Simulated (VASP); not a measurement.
Wanted: the native input for a VASP 6.6.1 run.

* Task: single point
* Functional: PBE
* Dispersion: D3(BJ)
* Potentials or basis: VASP PAW PBE potentials, release 64 (S, Sn_d)
* Cutoff: 520 eV
* k mesh: 9 × 9 × 1
* Occupations: gaussian, width 0.02 eV
* Spin: no spin polarisation
* Dipole correction: yes
* Further INCAR settings: ALGO = Normal; EDIFF = 1e-06; NBANDS = 20

The structure of SnS2 lies in POSCAR:

```
SnS2
1.0
    3.6646491341      0.0000000000      0.0000000000
   -1.8323245670      3.1736792461      0.0000000000
    0.0000000000      0.0000000000     31.9155374577
S Sn
2 1
Direct
    0.0000000000      0.0000000000      0.4535123761
    0.6666666667      0.3333333333      0.5465163381
    0.3333333333      0.6666666667      0.5000147046
```

The input as run:

INCAR

```
SYSTEM = SnS2
PREC = Accurate ; ENCUT = 520
EDIFF = 1E-6 ; ISMEAR = 0
SIGMA = 0.02 ; LREAL = .False.
LASPH = .True. ; NELM = 80
ALGO = Normal ; ISIF = 2
LWAVE = .False. ; LCHARG = .False.
LDIPOL = .True. ; IDIPOL = 3
DIPOL = 0.5 0.5 0.500 ; GGA = PE
IVDW = 12 ; NBANDS = 20
```

KPOINTS

```
regular mesh
0
Gamma
  9 9 1
  0 0 0
```

Potentials or basis: VASP PAW PBE potentials, release 64 (S, Sn_d).

Run with:

```console
$ cat potpaw_PBE.64/S/POTCAR potpaw_PBE.64/Sn_d/POTCAR > POTCAR
$ mpirun -np 1 vasp_std > vasp.out
```

Results of the run:

```yaml
Largest_force: 0.008 eV/Å
Band_gap_on_the_k_mesh: 1.63 eV, indirect (least direct gap 1.88 eV)
Dispersion_energy_per_atom: -0.232 eV
```

Caveat: spin-orbit coupling is left out, which moves the levels of the heavy elements.

Run time: 80 s on 1 thread of AMD EPYC 9R45 96-Core Processor (Zen 5) (shared host), peak memory 0.44 GiB.
